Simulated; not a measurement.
# Nb3Si: do energies and stresses tell the same story?

The calculation used DFT r2SCAN, scalar-relativistic, plane waves, PAW.

Settings: cutoff 500 eV, Γ-centred mesh 10×10×10 on the computed 4-atom cell, Gaussian smearing of 0.10 eV; no spin polarisation.

Relaxed cell: Pm-3m, a = 4.060 Å, b = 4.060 Å, c = 4.060 Å, α = 90.00°, β = 90.00°, γ = 90.00°, 4 atoms in the primitive cell. Whether it is the stable form of this composition wasn't checked.

Energies at zero smearing and pressures from the stress tensor, at volumes with shape and atoms relaxed:
| V (Å³/atom) | E − E(first) (meV/atom) | P (GPa) |
| --- | --- | --- |
| 15.725 | 0.00 | 12.85 |
| 16.227 | -29.13 | 5.95 |
| 16.729 | -38.14 | 0.00 |
| 17.230 | -29.82 | -5.13 |
| 17.732 | -6.55 | -9.55 |

Check P = −dE/dV between neighbouring volumes, and get the bulk modulus from the pressures alone.

With 1 eV/Å³ = 160.2 GPa:
```json
{"middle V (Å³/atom)": "15.976", "−ΔE/ΔV (GPa)": "9.301", "mean P (GPa)": "9.401"}
{"middle V (Å³/atom)": "16.478", "−ΔE/ΔV (GPa)": "2.876", "mean P (GPa)": "2.974"}
{"middle V (Å³/atom)": "16.979", "−ΔE/ΔV (GPa)": "-2.659", "mean P (GPa)": "-2.566"}
{"middle V (Å³/atom)": "17.481", "−ΔE/ΔV (GPa)": "-7.428", "mean P (GPa)": "-7.340"}
```

The two differ by 0.10 GPa at most. The mean of two end pressures misses the average over a step by about ΔV² P″/12, up to 0.09 GPa here; with that taken off 0.03 GPa remains. The stress is the derivative of the free energy, not of the energy at zero smearing, and with free energies 0.00 GPa remains. Around V = 16.729 Å³/atom, the two neighbours give B = −V ΔP/ΔV = 16.729 × 11.08 / 1.004 = 184.7 GPa, against B0 = 184.2 GPa from the Birch–Murnaghan fit of the energies.

Cost: 6 runs of about 2.5 core-minutes in all, on Arm Neoverse V1 (shared hosts).